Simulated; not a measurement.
BW:

```
W B
1.0
     1.58091   -4.24112    0.00000
     1.58091    4.24112    0.00000
     0.00000    0.00000    3.09513
W B
2 2
Direct
  0.14461 0.85539 0.25000
  0.85539 0.14461 0.75000
  0.43898 0.56102 0.25000
  0.56102 0.43898 0.75000
```

The cell comes from a database or a generator and needn't be the stable form of this composition.

Base run:

- Program: an electronic-structure code
- Functional: r2SCAN
- Potentials or basis: built-in PAW
- Cutoff: 500 eV (not typed: the program's choice for these potentials)
- k mesh: 9 × 9 × 9
- Occupations: fermi-dirac, width 0.05 eV
- Spin: no spin polarisation
- Hubbard terms: W d U = 6 eV

Its results: band gap on the k mesh none (metal or under the smearing width); pressure 1.6 GPa; largest force 0.158 eV/Å.

Question: The run is repeated on the same cell with these changes: hubbard terms from W d U = 6 eV to W d U = 5 eV. What comes out?

Answer: Band gap on the k mesh none (metal or under the smearing width); pressure 0.6 GPa; largest force 0.127 eV/Å.

Caveats: U without spin polarisation on a metal has little footing; the PAW data sets come from PBE, with cores solved anew for the run's functional, which leaves a small shift of forces and pressure; the U is typed as a test and isn't derived for this compound; the density of states is complete only up to the lowest level of the last band computed.

Time and hardware: of two timed runs behind this (inputs of 4 atoms), the shorter took 26 s of wall time and the longer 28 s, on 2 threads of Intel Xeon Platinum 8375C (Ice Lake). Launch command: `dft run input.yaml --threads 2 --pin off --max-ram 5632MiB --backend cpu --events-out ev --progress --plain --runs-dir out`. The hosts were shared, so the times are rough. The program was a development build.
